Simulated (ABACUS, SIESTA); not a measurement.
Given: the input of a run of ABACUS 3.10.1 on ZrSeS. The cell comes from a database or a generator and needn't be the stable form of this composition.

INPUT

```
INPUT_PARAMETERS
suffix              ZrSeS
calculation         scf
basis_type          pw
pseudo_dir          ./
symmetry            1
dft_functional      pbesol
ecutwfc             87
pseudo_rcut         7
nspin               1
nbands              21
ks_solver           dav
smearing_method     fd
smearing_sigma      0.00367493
scf_thr             1e-08
scf_nmax            100
mixing_type         broyden
mixing_beta         0.7
cal_force           1
cal_stress          1
kpar                4
```

Contents of STRU:

```
ATOMIC_SPECIES
Zr 91.2240 Zr.upf
Se 78.9710 Se.upf
S 32.0600 S.upf

LATTICE_CONSTANT
1.8897261246

LATTICE_VECTORS
3.7500238339 0.0000000000 0.0000000000
-1.8750119169 3.2476159049 0.0000000000
0.0000000000 0.0000000000 6.2348208942

ATOMIC_POSITIONS
Direct

Zr
0.0
1
0.0000000000 0.0000000000 0.0125095500 1 1 1

Se
0.0
1
0.6666666667 0.3333333333 0.7533784300 1 1 1

S
0.0
1
0.3333333333 0.6666666667 0.2341120300 1 1 1
```

File KPT:

```
K_POINTS
0
Gamma
8 8 5 0 0 0
```

Potentials or basis: PseudoDojo NC SR 0.4.1 PBEsol standard, plane waves.

The run is started by

```console
$ OMP_NUM_THREADS=1 mpirun -np 4 abacus > log
```

Task: Translate it to SIESTA 5.4.2. Potentials or basis there: files PseudoDojo sr-pbesol-0.4.1-standard, DZP (energy shift 0.003 Ry; two zetas on semicore shells).

Result: As run (cutoffs and basis follow the program's own potentials, and thresholds, step limits or extra output files can differ):

ZrSeS.fdf

```
SystemName                      ZrSeS
SystemLabel                     ZrSeS
NumberOfSpecies                 3
NumberOfAtoms                   3
%block ChemicalSpeciesLabel
  1  40 Zr
  2  34 Se
  3  16 S
%endblock ChemicalSpeciesLabel

LatticeConstant                 1.0 Ang
%block LatticeVectors
     3.7500238339     0.0000000000     0.0000000000
    -1.8750119169     3.2476159049     0.0000000000
     0.0000000000     0.0000000000     6.2348208942
%endblock LatticeVectors
AtomicCoordinatesFormat         Fractional
%block AtomicCoordinatesAndAtomicSpecies
     0.0000000000     0.0000000000     0.0125095500  1  Zr
     0.6666666667     0.3333333333     0.7533784300  2  Se
     0.3333333333     0.6666666667     0.2341120300  3  S
%endblock AtomicCoordinatesAndAtomicSpecies

%block kgrid.MonkhorstPack
    8   0   0  0.0
    0   8   0  0.0
    0   0   5  0.0
%endblock kgrid.MonkhorstPack
XC.Functional                   GGA
XC.Authors                      PBEsol
PAO.BasisSize                   DZP
PAO.EnergyShift                 0.003 Ry
Mesh.Cutoff                     800 Ry
OccupationFunction              FD
ElectronicTemperature           0.05 eV
MaxSCFIterations                120
SCF.MustConverge                false
SCF.Mixer.Method                Pulay
SCF.Mixer.Weight                0.25
SCF.Mixer.History               8
SCF.DM.Tolerance                5.0e-05
SCF.H.Tolerance                 1.0e-03 eV
WriteForces                     true
Charge.Mulliken                 end
Charge.Hirshfeld                end
Charge.Voronoi                  end
SaveRho                         true
SaveElectrostaticPotential      true
%block PAO.Basis
  Zr 5
  n=4 0 2
    3.497 0.000
  n=5 0 2
    8.986 0.000
  n=4 1 2
    4.065 0.000
  n=5 1 1
    8.986
  n=4 2 2
    7.326 0.000
  Se 4
  n=4 0 2
    5.129 0.000
  n=4 1 2
    6.708 0.000
  n=3 2 2
    2.662 0.000
  n=4 2 1
    6.708
%endblock PAO.Basis
```

Potentials or basis: PseudoDojo 0.4 standard (PBEsol files), converted to PSML, two zetas on semicore shells, DZP (energy shift 0.003 Ry; two zetas on semicore shells).

Run with:

```sh
$ siesta ZrSeS.fdf > ZrSeS.out 2>&1
```

Both were run:

|  | ABACUS | SIESTA |
| --- | --- | --- |
| Pressure | -2.4 GPa | -1.3 GPa |

Pressure is positive in compression.

Wall time with 3 atoms in the input: PBEsol single point in SIESTA, 64 s on one thread of Arm Neoverse V2. The hosts were shared with other jobs.
